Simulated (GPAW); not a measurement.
# Cd2SeS in GPAW: the effect of functional

Cd2SeS, a slab with vacuum:

```
Cd Se S
1.0
     4.29765    0.00000    0.00000
    -2.14883    3.72188    0.00000
     0.00000    0.00000   26.43793
Cd Se S
4 2 2
Direct
  0.00000 0.00000 0.28368
  0.33333 0.66667 0.42136
  0.00000 0.00000 0.54875
  0.33333 0.66667 0.68643
  0.33333 0.66667 0.31961
  0.33333 0.66667 0.58467
  0.00000 0.00000 0.45125
  0.00000 0.00000 0.71632
```

The cell isn't the ideal one: the (0 0 1) slab of Cd2SeS, cut from the database cell, not relaxed.

Alike in all runs:

```yaml
Program: GPAW 26.7.0
Task: single point
Cutoff: 450 eV
Basis: pw
k_mesh: 7 × 7 × 1
Occupations: fermi-dirac, width 0.05 eV
Spin: no spin polarisation
```

```csv
functional,potentials or basis,largest force (eV/Å),work function (eV)
LDA,the program's PAW data sets (release 1.2.1) made for this functional,0.87,7.07
PBE,GPAW PAW data sets (gpaw-data 1.2.1),0.74,6.87
PBEsol,PAW data sets generated in the run's folder for this functional,0.75,6.90
RPBE,the program's PAW data sets (release 1.2.1) made for this functional,0.75,6.80
r2SCAN,GPAW PAW data sets (gpaw-data 1.2.1),0.76,7.19
vdW-DF-cx,GPAW PAW data sets (gpaw-data 1.2.1),?,?
BEEF-vdW,GPAW PAW data sets (gpaw-data 1.2.1),0.68,7.16
revPBE,the program's PAW data sets (release 1.2.1) made for this functional,0.75,6.79
WC,PAW data sets generated in the run's folder for this functional,0.75,6.89
```

What does the run with functional vdW-DF-cx give?

Largest force 0.64 eV/Å; work function 6.97 eV.

Caveats: the PAW data sets were made with another functional, which shifts forces and pressure a little (some runs).

Cost: 9 timed runs behind this (inputs of 8 atoms) took 3 to 15 min of wall time each (median 4.4 min), on one thread of Arm Neoverse V1. Among them: LDA single point, 3 min; PBE single point, 3.9 min; PBEsol single point, 4.1 min; revPBE single point, 4.5 min; BEEF-vdW single point, 5.5 min; r2SCAN single point, 15 min. The times give a sense of scale, and aren't a controlled comparison. The hosts were shared with other jobs.
